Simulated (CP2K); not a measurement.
Runs of CP2K 2026.2 on NiI2. Symmetry: R-3m, No. 166, trigonal system. The conventional cell has a = 3.892 Å, b = 3.892 Å, c = 19.634 Å, α = 90.00°, β = 90.00°, γ = 120.00°. I (site symmetry 3m) is surrounded by 3 Ni at 2.78 Å. Around Ni (site symmetry -3m) lie 6 I at 2.78 Å. 

| task | level | potentials or basis | smearing | EPS_DEFAULT | NGRIDS | points a segment of the path (NPOINTS) | bands added on the path | CUTOFF of the grids | pressure (GPa) | moment (μB) | largest force (eV/Å) |
| --- | --- | --- | --- | --- | --- | --- | --- | --- | --- | --- | --- |
| band structure | SCAN | POTENTIAL_UZH I GTH-SCAN-q7, Ni GTH-SCAN-q18; TZVP-MOLOPT-SCAN-GTH, TZVP-MOLOPT-SR-GTH basis | fermi-dirac 0.05 eV | 1.0E-9 | 5 | 6 | 4 | 850 Ry | 0.9 | 2.00 | (a) |
| single point | PBEsol | POTENTIAL_UZH I GTH-PBE-q7; GTH_POTENTIALS Ni GTH-PBE-q18; TZVP-MOLOPT-PBE-GTH, TZVP-MOLOPT-SR-GTH basis | fermi-dirac 0.05 eV | 1.0E-10 | 5 | - | - | 600 Ry | -2.1 | 1.95 | (b) |
| band structure | r2SCAN | POTENTIAL_UZH I GTH-SCAN-q7, Ni GTH-SCAN-q18; TZVP-MOLOPT-SCAN-GTH, TZVP-MOLOPT-SR-GTH basis | fermi-dirac 0.05 eV | 1.0E-9 | 4 | 10 | 2 | 850 Ry | 0.5 | 2.00 | 0.69 |
| band structure | TASK | POTENTIAL_UZH I GTH-SCAN-q7, Ni GTH-SCAN-q18; TZVP-MOLOPT-SCAN-GTH, TZVP-MOLOPT-SR-GTH basis | fermi-dirac 0.0259 eV | 1.0E-10 | 5 | 8 | 2 | 850 Ry | 5.5 | 2.00 | 0.74 |

Alike in all rows: spin collinear, ferromagnetic start; cell as given; k mesh 8 × 8 × 8.

Question: Estimate the missing entries.

Answer: (a) 0.64; (b) 0.91.

Caveats: the basis of atomic orbitals isn't converged, which shifts pressures, moduli and gaps; the potentials were made for another functional, which shifts forces and pressure (some runs).

Wall time of the runs with 3 atoms in the input: SCAN band structure, 9.1 min; PBEsol single point, 11 min; TASK band structure, 11 min; r2SCAN band structure, 16 min. They ran on one thread of Arm Neoverse V2. Launch command of the longest: `OMP_NUM_THREADS=1 cp2k.psmp -i nii2_bands.inp -o nii2_bands.out`. This isn't a like-for-like benchmark. The hosts were shared, so the times are rough.
